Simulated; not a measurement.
The system is LaAlGe.

```
La Ge Al
1.0
    -2.16800    2.16800    7.41400
     2.16800   -2.16800    7.41400
     2.16800    2.16800   -7.41400
La Ge Al
2 2 2
Direct
  0.50000 0.00000 0.50000
  0.75000 0.75000 0.00000
  0.91600 0.41600 0.50000
  0.16600 0.16600 0.00000
  0.08230 0.58230 0.50000
  0.33230 0.33230 0.00000
```

- Program: an electronic-structure code
- Task: relaxation of cell and atoms
- Functional: PBEsol
- Dispersion: D3(BJ)-ATM
- Potentials or basis: built-in PAW
- Cutoff: 420 eV (not typed: the program's choice for these potentials)
- k mesh: 9 × 9 × 9
- Occupations: fermi-dirac, width 0.05 eV
- Spin: no spin polarisation

At the start: volume 23.23 Å³/atom.

Question: How do energy, volume and symmetry change on relaxing?

Answer: It ends after 5 steps and the volume is 22.07 Å³/atom (-5.0 %); space group I4_1md (No. 109, to 0.05 Å).

The path:
```tsv
step	energy change (eV)	largest force (eV/Å)	volume (Å³)
1	0.0000	0.0817	139.39
2	-0.0828	0.0368	130.37
3	-0.0912	0.0091	132.62
4	-0.0914	0.0086	132.42
5	-0.0905	0.0086	132.42
```

Final structure:
```yaml
crystal:
  lattice:
    - [-2.12716, 2.12716, 7.31612]
    - [2.12716, -2.12716, 7.31612]
    - [2.12716, 2.12716, -7.31612]
  atoms:
    - { symbol: La, position: [0.49907, 0.99907, 0.50000] }
    - { symbol: La, position: [0.74907, 0.74907, 0.00000] }
    - { symbol: Ge, position: [0.91635, 0.41635, 0.50000] }
    - { symbol: Ge, position: [0.16635, 0.16635, 0.00000] }
    - { symbol: Al, position: [0.08288, 0.58288, 0.50000] }
    - { symbol: Al, position: [0.33288, 0.33288, 0.00000] }
```

Caveat: the plane-wave basis is chosen anew once the cell has moved, so the energies of steps on either side of that aren't comparable; pairwise dispersion overbinds metals, which lowers pressure and volume; the PAW data sets come from PBE, with cores solved anew for the run's functional, which leaves a small shift of forces and pressure.

The run behind this (6 atoms in its input) needed 2.2 min (wall time) on 2 threads of Arm Neoverse V1, with a peak memory of 0.59 GiB. Command: `dft run input.yaml --threads 2 --pin off --max-ram 5632MiB --backend cpu --events-out ev --progress --plain --runs-dir out`. The host was shared, and the program was a development build.
